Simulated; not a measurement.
**CsH: Fröhlich coupling of electrons to the polar mode**

Plane-wave DFT with scalar-relativistic PAW potentials.

Linear response at Γ (LDA, cell Fm-3m with a = 6.097 Å, 420 eV, 8×8×8 k points) gives one polar TO mode at 452.3 cm⁻¹, ε∞ = 3.59 and ε0 = 9.20. Band curvatures at the conduction edge (LDA, cell Fm-3m with a = 6.102 Å, 420 eV, 8×8×8 k points; gap 1.75 eV) give a conductivity mass of 0.407 mₑ (harmonic mean over x, y, z).

**Question.** Work out the LO energy, the Fröhlich constant, and the polaron's energy, mass and size.

**Answer.** Lyddane–Sachs–Teller: ω_LO = ω_TO √(ε0/ε∞) = 723.7 cm⁻¹, ħω_LO = 89.7 meV. α = √(m* Ry/ħω_LO) (1/ε∞ − 1/ε0) with Ry = 13.606 eV and m* in mₑ: √(0.407 × 13606/89.7) × 0.17 = 1.3. To first order the edge drops by αħω_LO = 120 meV and the mass grows by the factor 1 + α/6 to 0.498 mₑ; the length √(ħ/2m*ω_LO) is 10.2 Å. Coupling is intermediate; the first-order energy stays a fair guide, while the true mass grows faster than 1 + α/6. The model takes one parabolic, isotropic valley. Too small a gap makes ε∞ too large and, at a direct edge, m* too light, and both lower α.

Spin-orbit coupling is left out, which matters for the bands of heavy elements.

Time and hardware: 3 of the runs behind this took 1.7 to 25 s of wall time each, on 1 to 4 threads of Arm Neoverse V1. Among them: LDA phonon run, 25 s on one thread. Launch command of the longest: `dft run input.yaml --threads 1 --pin off --max-ram 3072MiB --backend cpu --events-out ev --progress --plain --runs-dir out`. The hosts were shared, and the program was a development build.
